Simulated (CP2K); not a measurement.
Wanted: the native input for a CP2K 2026.2 run.

- Task: single point
- Functional: PBE
- Potentials or basis: POTENTIAL_UZH Sc GTH-PBE-q11, F GTH-PBE-q7; TZVP-MOLOPT-PBE-GTH basis
- Density cutoff: 10204 eV
- k mesh: 7 × 7 × 7
- Occupations: gaussian, width 0.012 eV
- Spin: no spin polarisation
- SCF solver: diagonalisation with k points
- Quickstep method: GPW
- EPS_DEFAULT: 1.0E-10
- EPS_SCF: 1.0E-6
- MAX_SCF: 100
- SCF_GUESS: ATOMIC
- k points reduced by the point group: yes
- Mesh centred on Gamma: yes
- CHOLESKY: OFF
- EPS_EIGVAL: 1.0E-7
- MIXING METHOD: BROYDEN_MIXING
- MIXING ALPHA: 0.4
- NBUFFER: 8
- NGRIDS: 4
- Basis sets: Sc TZVP-MOLOPT-PBE-GTH-q11, F TZVP-MOLOPT-PBE-GTH-q7
- Potentials: Sc GTH-PBE-q11 of POTENTIAL_UZH, F GTH-PBE-q7 of POTENTIAL_UZH
- ADDED_MOS: [17]
- REL_CUTOFF (Ry): 60 Ry
- MIXING BETA (1/bohr): 1.5 1/bohr
- CUTOFF of the grids: 750 Ry

Crystal: ScF3.

```
Sc F
1.0
     4.01245    0.00000    0.00000
     0.00000    4.01245    0.00000
     0.00000    0.00000    4.01245
Sc F
1 3
Direct
  0.00000 0.00000 0.00000
  0.00000 0.00000 0.50000
  0.00000 0.50000 0.00000
  0.50000 0.00000 0.00000
```

The input as run:

scf3_scf.inp

```
&GLOBAL
  PROJECT scf3_scf
  RUN_TYPE ENERGY_FORCE
  PRINT_LEVEL LOW
&END GLOBAL
&FORCE_EVAL
  METHOD QS
  STRESS_TENSOR ANALYTICAL
  &DFT
    BASIS_SET_FILE_NAME BASIS_MOLOPT_UZH
    POTENTIAL_FILE_NAME POTENTIAL_UZH
    &MGRID
      CUTOFF 750
      REL_CUTOFF 60
      NGRIDS 4
    &END MGRID
    &QS
      METHOD GPW
      EPS_DEFAULT 1.0E-10
    &END QS
    &KPOINTS
      SCHEME MONKHORST-PACK 7 7 7
      GAMMA_CENTERED T
      SYMMETRY T
      SYMMETRY_BACKEND SPGLIB
    &END KPOINTS
    &SCF
      SCF_GUESS ATOMIC
      EPS_SCF 1.0E-6
      MAX_SCF 100
      ADDED_MOS 17
      CHOLESKY OFF
      EPS_EIGVAL 1.0E-7
      &DIAGONALIZATION ON
        ALGORITHM STANDARD
      &END DIAGONALIZATION
      &MIXING ON
        METHOD BROYDEN_MIXING
        ALPHA 0.4
        BETA 1.5
        NBUFFER 8
      &END MIXING
      &SMEAR ON
        METHOD GAUSSIAN
        SIGMA [eV] 0.012
      &END SMEAR
    &END SCF
    &XC
      &XC_FUNCTIONAL PBE
      &END XC_FUNCTIONAL
    &END XC
    &PRINT
      &KPOINTS ON
      &END KPOINTS
      &MULLIKEN ON
      &END MULLIKEN
      &MO ON
        ENERGIES T
        OCCUPATION_NUMBERS T
        &EACH
          QS_SCF 0
        &END EACH
        ADD_LAST NUMERIC
      &END MO
    &END PRINT
  &END DFT
  &SUBSYS
    &CELL
      A 4.0124500000 0.0000000000 0.0000000000
      B 0.0000000000 4.0124500000 0.0000000000
      C 0.0000000000 0.0000000000 4.0124500000
      PERIODIC XYZ
    &END CELL
    &COORD
      SCALED
      Sc  0.0000000000 0.0000000000 0.0000000000
      F   0.0000000000 0.0000000000 0.5000000000
      F   0.0000000000 0.5000000000 0.0000000000
      F   0.5000000000 0.0000000000 0.0000000000
    &END COORD
    &KIND Sc
      BASIS_SET TZVP-MOLOPT-PBE-GTH-q11
      POTENTIAL GTH-PBE-q11
    &END KIND
    &KIND F
      BASIS_SET TZVP-MOLOPT-PBE-GTH-q7
      POTENTIAL GTH-PBE-q7
    &END KIND
    &PRINT
      &ATOMIC_COORDINATES ON
      &END ATOMIC_COORDINATES
      &CELL ON
      &END CELL
    &END PRINT
  &END SUBSYS
  &PRINT
    &FORCES ON
    &END FORCES
    &STRESS_TENSOR ON
    &END STRESS_TENSOR
  &END PRINT
&END FORCE_EVAL
```

Potentials or basis: POTENTIAL_UZH Sc GTH-PBE-q11, F GTH-PBE-q7; TZVP-MOLOPT-PBE-GTH basis.

Command:

```bash
$ OMP_NUM_THREADS=1 cp2k.psmp -i scf3_scf.inp -o scf3_scf.out
```

Results of the run:

```yaml
Pressure: 3.7 GPa
Band_gap_on_the_k_mesh: 6.23 eV, indirect (least direct gap 6.76 eV)
Mulliken_charges: Sc +1.60; F -0.53 e
```

Caveat: Mulliken charges move with the basis; an odd mesh through Γ misses points on the zone boundary, where band edges often lie; the basis of atomic orbitals isn't converged, which shifts pressures, moduli and gaps.

Run time: 40 s on 1 thread of Arm Neoverse V1, with other jobs on the host, peak memory 0.48 GiB.
